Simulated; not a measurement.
A relaxation computed with an electronic-structure code, from input to last step.

```yaml
crystal:
  lattice:
    - [-8.2051406323, 0.0, 8.2051406323]
    - [-8.2051406323, -8.2051406323, 0.0]
    - [0.0, -8.2051406323, 8.2051406323]
  atoms:
    - { symbol: Se, position: [0.2464579454, 0.9121945543, 0.2633580207] }
    - { symbol: Si, position: [0.25, 0.5833333333, 0.25] }
    - { symbol: Si, position: [0.25, 0.25, 0.25] }
    - { symbol: Si, position: [0.25, 0.9166666667, 0.5833333333] }
    - { symbol: Si, position: [0.25, 0.5833333333, 0.5833333333] }
    - { symbol: Si, position: [0.25, 0.25, 0.5833333333] }
    - { symbol: Si, position: [0.25, 0.9166666667, 0.9166666667] }
    - { symbol: Si, position: [0.25, 0.5833333333, 0.9166666667] }
    - { symbol: Si, position: [0.25, 0.25, 0.9166666667] }
    - { symbol: Si, position: [0.5833333333, 0.9166666667, 0.25] }
    - { symbol: Si, position: [0.5833333333, 0.5833333333, 0.25] }
    - { symbol: Si, position: [0.5833333333, 0.25, 0.25] }
    - { symbol: Si, position: [0.5833333333, 0.9166666667, 0.5833333333] }
    - { symbol: Si, position: [0.5833333333, 0.5833333333, 0.5833333333] }
    - { symbol: Si, position: [0.5833333333, 0.25, 0.5833333333] }
    - { symbol: Si, position: [0.5833333333, 0.9166666667, 0.9166666667] }
    - { symbol: Si, position: [0.5833333333, 0.5833333333, 0.9166666667] }
    - { symbol: Si, position: [0.5833333333, 0.25, 0.9166666667] }
    - { symbol: Si, position: [0.9166666667, 0.9166666667, 0.25] }
    - { symbol: Si, position: [0.9166666667, 0.5833333333, 0.25] }
    - { symbol: Si, position: [0.9166666667, 0.25, 0.25] }
    - { symbol: Si, position: [0.9166666667, 0.9166666667, 0.5833333333] }
    - { symbol: Si, position: [0.9166666667, 0.5833333333, 0.5833333333] }
    - { symbol: Si, position: [0.9166666667, 0.25, 0.5833333333] }
    - { symbol: Si, position: [0.9166666667, 0.9166666667, 0.9166666667] }
    - { symbol: Si, position: [0.9166666667, 0.5833333333, 0.9166666667] }
    - { symbol: Si, position: [0.9166666667, 0.25, 0.9166666667] }
    - { symbol: Si, position: [0.1700273298, 0.175742614, 0.1520833707] }
    - { symbol: Si, position: [0.1633322733, 0.833209023, 0.1717738962] }
    - { symbol: Si, position: [0.1666666667, 0.5, 0.1666666667] }
    - { symbol: Si, position: [0.1666666667, 0.1666666667, 0.5] }
    - { symbol: Si, position: [0.163257816, 0.8367046923, 0.4975078046] }
    - { symbol: Si, position: [0.1666666667, 0.5, 0.5] }
    - { symbol: Si, position: [0.1666666667, 0.1666666667, 0.8333333333] }
    - { symbol: Si, position: [0.1666666667, 0.8333333333, 0.8333333333] }
    - { symbol: Si, position: [0.1666666667, 0.5, 0.8333333333] }
    - { symbol: Si, position: [0.5, 0.1666666667, 0.1666666667] }
    - { symbol: Si, position: [0.4890415578, 0.823291628, 0.1810799454] }
    - { symbol: Si, position: [0.5, 0.5, 0.1666666667] }
    - { symbol: Si, position: [0.5, 0.1666666667, 0.5] }
    - { symbol: Si, position: [0.5, 0.8333333333, 0.5] }
    - { symbol: Si, position: [0.5, 0.5, 0.5] }
    - { symbol: Si, position: [0.5, 0.1666666667, 0.8333333333] }
    - { symbol: Si, position: [0.5, 0.8333333333, 0.8333333333] }
    - { symbol: Si, position: [0.5, 0.5, 0.8333333333] }
    - { symbol: Si, position: [0.8333333333, 0.1666666667, 0.1666666667] }
    - { symbol: Si, position: [0.8333333333, 0.8333333333, 0.1666666667] }
    - { symbol: Si, position: [0.8333333333, 0.5, 0.1666666667] }
    - { symbol: Si, position: [0.8333333333, 0.1666666667, 0.5] }
    - { symbol: Si, position: [0.8333333333, 0.8333333333, 0.5] }
    - { symbol: Si, position: [0.8333333333, 0.5, 0.5] }
    - { symbol: Si, position: [0.8333333333, 0.1666666667, 0.8333333333] }
    - { symbol: Si, position: [0.8333333333, 0.8333333333, 0.8333333333] }
    - { symbol: Si, position: [0.8333333333, 0.5, 0.8333333333] }
  host:
    lattice:
      - [0.0, 2.7350468774, 2.7350468774]
      - [2.7350468774, 0.0, 2.7350468774]
      - [2.7350468774, 2.7350468774, 0.0]
    atoms:
      - { symbol: Si, position: [0.75, 0.75, 0.75] }
      - { symbol: Si, position: [0.5, 0.5, 0.5] }
basis:
  ecutwfc: 420
  xc_grid: 2
kpoints:
  mp_grid: { grid: [2, 2, 2], shift: [0.0, 0.0, 0.0] }
hamiltonian:
  xc: pbe
scf:
  occupations: { method: gaussian, width: 0.01 }
output:
  forces: true
  stress: false
  eigenvalues: true
  charged_corrections:
    defect_position: [0.25, 0.91666667, 0.25]
    epsilon: [[12.9823, 0.0, 0.0], [0.0, 12.9823, 0.0], [0.0, 0.0, 12.9823]]
  write_density: true
  write_potential: true
  elf: true
  volumetric_format: npy
relax:
  adjacent_minimum: "off"
  f_tol: 0.025
  max_steps: 45
```

```bash
dft run input.yaml --threads 8 --pin off --max-ram 20480MiB --backend cpu --events-out ev --progress --plain --runs-dir out
```

These are results of an electronic-structure code, DFT PBE, scalar-relativistic, plane waves, PAW, not measurements.

The cell holds a point defect: Se on a Si site (a), neutral.

Of 4 frames 3 are shown, positions in Å and forces in eV/Å; the SCF threshold varies from step to step.

```xyz
54
Lattice="-8.2051 0.0000 8.2051 -8.2051 -8.2051 0.0000 0.0000 -8.2051 8.2051" Properties=species:S:1:pos:R:3:forces:R:3 pbc="T T T" step=1 free_energy_over_end_meV_per_atom=20.55
Se   -9.5069   -9.6456    4.1831   -0.7594    0.4000   -1.4363
Si   -6.8376   -6.8376    4.1026   -0.0539   -0.1590    0.1770
Si   -4.1026   -4.1026    4.1026    0.0529    0.2174   -0.0317
Si   -9.5727  -12.3077    6.8376   -0.1026    0.1169   -0.2145
Si   -6.8376   -9.5727    6.8376   -0.1557   -0.0218   -0.2375
Si   -4.1026   -6.8376    6.8376   -0.0472   -0.0061    0.0136
Si   -9.5727  -15.0428    9.5727   -0.0186   -0.3183    0.2559
Si   -6.8376  -12.3077    9.5727    0.0118   -0.0076    0.0241
Si   -4.1026   -9.5727    9.5727   -0.6562    0.8145   -0.6564
Si  -12.3077   -9.5727    6.8376    0.4582   -0.0089   -0.2768
Si   -9.5727   -6.8376    6.8376    0.6633    0.3022    0.3362
Si   -6.8376   -4.1026    6.8376    0.0254   -0.0021    0.0336
Si  -12.3077  -12.3077    9.5727    0.0299   -0.0444   -0.0074
Si   -9.5727   -9.5727    9.5727   -0.0016   -0.0123    0.0238
Si   -6.8376   -6.8376    9.5727    0.0126   -0.0093   -0.0336
Si  -12.3077  -15.0428   12.3077    0.6320   -0.4987    0.0957
Si   -9.5727  -12.3077   12.3077   -0.0138   -0.0058   -0.0055
Si   -6.8376   -9.5727   12.3077   -0.0012   -0.0116   -0.0058
Si  -15.0428   -9.5727    9.5727    0.0415   -0.3099   -0.0384
Si  -12.3077   -6.8376    9.5727   -0.0046   -0.0010    0.0277
Si   -9.5727   -4.1026    9.5727   -0.1220    0.2612    0.0906
Si  -15.0428  -12.3077   12.3077    0.0492   -0.0895   -0.3973
Si  -12.3077   -9.5727   12.3077    0.0000   -0.0100    0.0057
Si   -9.5727   -6.8376   12.3077    0.0053   -0.0072    0.0066
Si  -15.0428  -15.0428   15.0428   -0.0305   -0.0214    0.0082
Si  -12.3077  -12.3077   15.0428    0.0189    0.0161    0.0206
Si   -9.5727   -9.5727   15.0428   -0.0072   -0.0138    0.0308
Si   -2.8371   -2.6899    2.6430    0.2146   -1.8249    0.0306
Si   -8.1768   -8.2460    2.7496    0.5578    1.2901   -0.9932
Si   -5.4701   -5.4701    2.7350   -0.0002    0.0097   -0.1739
Si   -2.7350   -5.4701    5.4701    0.0474    0.0373   -0.0086
Si   -8.2048  -10.9474    5.4217    1.6514   -1.4164    2.3299
Si   -5.4701   -8.2051    5.4701    0.0044    0.0280    0.0272
Si   -2.7350   -8.2051    8.2051    0.0357    0.0332   -0.0262
Si   -8.2051  -13.6752    8.2051    0.2242   -0.0085    0.0225
Si   -5.4701  -10.9402    8.2051   -0.0235   -0.1161   -0.0057
Si   -5.4701   -2.7350    5.4701    0.0352    0.0138   -0.0161
Si  -10.7679   -8.2410    5.4984   -2.5990    1.0001    0.7065
Si   -8.2051   -5.4701    5.4701    0.0009    0.0141    0.0005
Si   -5.4701   -5.4701    8.2051    0.0062    0.0084   -0.0168
Si  -10.9402  -10.9402    8.2051   -0.0617    0.0211    0.0196
Si   -8.2051   -8.2051    8.2051    0.0300    0.0311    0.0245
Si   -5.4701   -8.2051   10.9402   -0.0084    0.0145    0.0434
Si  -10.9402  -13.6752   10.9402   -0.0397    0.0251    0.0050
Si   -8.2051  -10.9402   10.9402   -0.0002    0.0167   -0.0166
Si   -8.2051   -2.7350    8.2051   -0.0135   -0.0107   -0.0175
Si  -13.6752   -8.2051    8.2051    0.0277    0.2329    0.0062
Si  -10.9402   -5.4701    8.2051   -0.1845    0.0125    0.0149
Si   -8.2051   -5.4701   10.9402   -0.0309    0.0035    0.0321
Si  -13.6752  -10.9402   10.9402    0.0619    0.0222   -0.0203
Si  -10.9402   -8.2051   10.9402    0.0017   -0.0075   -0.0223
Si   -8.2051   -8.2051   13.6752    0.0051    0.0055   -0.0157
Si  -13.6752  -13.6752   13.6752    0.0319   -0.0102    0.2730
Si  -10.9402  -10.9402   13.6752   -0.0004    0.0053   -0.0109
54
Lattice="-8.2051 0.0000 8.2051 -8.2051 -8.2051 0.0000 0.0000 -8.2051 8.2051" Properties=species:S:1:pos:R:3:forces:R:3 pbc="T T T" step=3 free_energy_over_end_meV_per_atom=0.03
Se   -9.5683   -9.5754    4.0953   -0.0183   -0.0200    0.0221
Si   -6.8256   -6.8308    4.1158    0.0051    0.0101    0.0132
Si   -4.1105   -4.1156    4.1131    0.0018    0.0012    0.0231
Si   -9.5823  -12.3233    6.8547   -0.0030    0.0171   -0.0237
Si   -6.8205   -9.5584    6.8543   -0.0058    0.0332   -0.0164
Si   -4.1005   -6.8352    6.8320   -0.0130    0.0150    0.0122
Si   -9.5901  -15.0354    9.5602    0.0319    0.0300   -0.0264
Si   -6.8356  -12.3094    9.5776   -0.0103    0.0065   -0.0112
Si   -4.1149   -9.5532    9.5556   -0.0138   -0.0127   -0.0228
Si  -12.3182   -9.5917    6.8526    0.0086    0.0036   -0.0161
Si   -9.5554   -6.8248    6.8543    0.0117   -0.0095   -0.0225
Si   -6.8333   -4.1044    6.8338    0.0111   -0.0215    0.0036
Si  -12.3054  -12.3120    9.5732   -0.0141   -0.0069   -0.0220
Si   -9.5697   -9.5739    9.5742    0.0004   -0.0006    0.0065
Si   -6.8351   -6.8358    9.5745    0.0139    0.0129   -0.0251
Si  -12.3141  -15.0372   12.2919   -0.0118    0.0220    0.0334
Si   -9.5701  -12.3090   12.3082   -0.0019    0.0083   -0.0079
Si   -6.8364   -9.5746   12.3071   -0.0019    0.0022   -0.0049
Si  -15.0265   -9.5962    9.5581    0.0054    0.0381   -0.0114
Si  -12.3029   -6.8406    9.5787   -0.0007   -0.0022   -0.0128
Si   -9.5513   -4.1169    9.5588   -0.0013   -0.0079   -0.0167
Si  -15.0251  -12.3227   12.2947   -0.0124    0.0149    0.0356
Si  -12.3038   -9.5752   12.3079    0.0074    0.0053   -0.0017
Si   -9.5682   -6.8406   12.3085   -0.0063    0.0019   -0.0041
Si  -15.0407  -15.0474   15.0417   -0.0053   -0.0064   -0.0097
Si  -12.3027  -12.3079   15.0430    0.0024    0.0061   -0.0131
Si   -9.5695   -9.5746   15.0394   -0.0052    0.0048   -0.0029
Si   -2.8405   -2.8418    2.6186    0.0111    0.0231    0.0342
Si   -8.1014   -8.1081    2.6286    0.0103   -0.0049   -0.0070
Si   -5.4683   -5.4728    2.7336    0.0002   -0.0116   -0.0147
Si   -2.7298   -5.4713    5.4682    0.0019   -0.0197    0.0039
Si   -8.1005  -11.0378    5.5754    0.0077   -0.0490   -0.0260
Si   -5.4642   -8.2061    5.4695    0.0119   -0.0164    0.0016
Si   -2.7348   -8.2030    8.1941    0.0033   -0.0239    0.0009
Si   -8.1935  -13.6805    8.2070   -0.0287    0.0014    0.0263
Si   -5.4689  -10.9493    8.2050    0.0160    0.0066    0.0250
Si   -5.4690   -2.7374    5.4672   -0.0144    0.0115    0.0082
Si  -11.0340   -8.1103    5.5734   -0.0118    0.0155   -0.0014
Si   -8.2020   -5.4695    5.4692   -0.0113    0.0083    0.0100
Si   -5.4682   -5.4715    8.2030    0.0059    0.0013    0.0080
Si  -10.9381  -10.9440    8.2110    0.0089    0.0044    0.0185
Si   -8.2004   -8.2040    8.2116   -0.0129   -0.0111    0.0132
Si   -5.4732   -8.2040   10.9394   -0.0058   -0.0209    0.0061
Si  -10.9388  -13.6740   10.9403    0.0120    0.0090    0.0098
Si   -8.2036  -10.9414   10.9410    0.0023   -0.0090   -0.0042
Si   -8.2013   -2.7395    8.1967   -0.0025    0.0136   -0.0081
Si  -13.6720   -8.1992    8.2059    0.0034   -0.0326    0.0227
Si  -10.9439   -5.4698    8.2085    0.0029   -0.0185    0.0017
Si   -8.2014   -5.4731   10.9419   -0.0005   -0.0205    0.0083
Si  -13.6675  -10.9445   10.9402    0.0155    0.0026    0.0083
Si  -10.9355   -8.2076   10.9427   -0.0081    0.0002   -0.0068
Si   -8.2020   -8.2075   13.6743    0.0097    0.0011    0.0094
Si  -13.6694  -13.6803   13.6838    0.0048    0.0041   -0.0331
Si  -10.9371  -10.9419   13.6745   -0.0071   -0.0106    0.0062
54
Lattice="-8.2051 0.0000 8.2051 -8.2051 -8.2051 0.0000 0.0000 -8.2051 8.2051" Properties=species:S:1:pos:R:3:forces:R:3 pbc="T T T" step=4 free_energy_over_end_meV_per_atom=0.00
Se   -9.5691   -9.5739    4.1028   -0.0006   -0.0004   -0.0008
Si   -6.8219   -6.8273    4.1181    0.0018    0.0012    0.0000
Si   -4.1114   -4.1168    4.1183   -0.0021   -0.0011    0.0014
Si   -9.5855  -12.3229    6.8506   -0.0004    0.0013   -0.0012
Si   -6.8211   -9.5589    6.8507   -0.0017    0.0019   -0.0018
Si   -4.1007   -6.8383    6.8376   -0.0004   -0.0008    0.0017
Si   -9.5864  -15.0316    9.5591    0.0026   -0.0001    0.0015
Si   -6.8357  -12.3082    9.5745   -0.0009   -0.0012   -0.0009
Si   -4.1122   -9.5577    9.5596   -0.0006    0.0004    0.0000
Si  -12.3184   -9.5911    6.8507    0.0030    0.0011   -0.0011
Si   -9.5538   -6.8264    6.8505    0.0010   -0.0010    0.0001
Si   -6.8334   -4.1061    6.8376   -0.0004   -0.0008    0.0005
Si  -12.3059  -12.3111    9.5712    0.0004    0.0005    0.0005
Si   -9.5697   -9.5748    9.5747   -0.0002   -0.0001    0.0014
Si   -6.8338   -6.8386    9.5713    0.0006   -0.0007   -0.0006
Si  -12.3180  -15.0318   12.2911    0.0009    0.0009    0.0034
Si   -9.5695  -12.3071   12.3074   -0.0016    0.0024   -0.0008
Si   -6.8377   -9.5751   12.3072   -0.0007    0.0012   -0.0004
Si  -15.0265   -9.5917    9.5587   -0.0011    0.0020    0.0021
Si  -12.3031   -6.8411    9.5745   -0.0014    0.0000   -0.0019
Si   -9.5530   -4.1175    9.5596    0.0004    0.0009    0.0005
Si  -15.0267  -12.3229   12.2913    0.0001    0.0000    0.0015
Si  -12.3019   -9.5749   12.3072    0.0016   -0.0007   -0.0002
Si   -9.5697   -6.8430   12.3074    0.0011   -0.0004   -0.0006
Si  -15.0416  -15.0464   15.0408    0.0018    0.0004    0.0012
Si  -12.3030  -12.3079   15.0413   -0.0008   -0.0021   -0.0008
Si   -9.5698   -9.5749   15.0394    0.0001   -0.0001   -0.0004
Si   -2.8339   -2.8389    2.6318   -0.0003   -0.0011    0.0000
Si   -8.0989   -8.1043    2.6305   -0.0011   -0.0009    0.0008
Si   -5.4666   -5.4719    2.7302   -0.0005   -0.0006   -0.0004
Si   -2.7318   -5.4776    5.4699    0.0003    0.0006   -0.0002
Si   -8.0991  -11.0452    5.5728    0.0007   -0.0008    0.0010
Si   -5.4615   -8.2072    5.4698   -0.0010   -0.0005    0.0001
Si   -2.7325   -8.2064    8.1986    0.0006   -0.0024    0.0004
Si   -8.1963  -13.6773    8.2053   -0.0018    0.0009   -0.0007
Si   -5.4666  -10.9475    8.2056   -0.0001    0.0007   -0.0009
Si   -5.4726   -2.7375    5.4697    0.0002    0.0003    0.0004
Si  -11.0409   -8.1040    5.5734    0.0002   -0.0005   -0.0009
Si   -8.2020   -5.4671    5.4696   -0.0002    0.0005    0.0017
Si   -5.4672   -5.4725    8.2046    0.0001    0.0010   -0.0007
Si  -10.9377  -10.9428    8.2104    0.0000    0.0004   -0.0011
Si   -8.2018   -8.2070    8.2101   -0.0010   -0.0001   -0.0004
Si   -5.4731   -8.2067   10.9398    0.0006   -0.0028   -0.0016
Si  -10.9376  -13.6716   10.9399    0.0007   -0.0015   -0.0016
Si   -8.2026  -10.9421   10.9396    0.0028   -0.0016    0.0010
Si   -8.2017   -2.7379    8.1985   -0.0008    0.0017    0.0006
Si  -13.6724   -8.2013    8.2051    0.0005   -0.0026    0.0001
Si  -10.9427   -5.4718    8.2055    0.0014   -0.0010   -0.0017
Si   -8.2018   -5.4780   10.9399   -0.0013    0.0010   -0.0004
Si  -13.6666  -10.9429   10.9396   -0.0009    0.0009   -0.0011
Si  -10.9370   -8.2078   10.9398   -0.0010    0.0023    0.0005
Si   -8.2022   -8.2076   13.6748   -0.0002    0.0008    0.0007
Si  -13.6721  -13.6772   13.6808   -0.0003    0.0012   -0.0016
Si  -10.9371  -10.9423   13.6746    0.0001   -0.0007    0.0018
```

The run took 90 s on 8 threads of Intel(R) Xeon(R) Platinum 8259CL CPU @ 2.50GHz (Skylake/Cascade Lake), on a shared host, peak memory 7.6 GiB.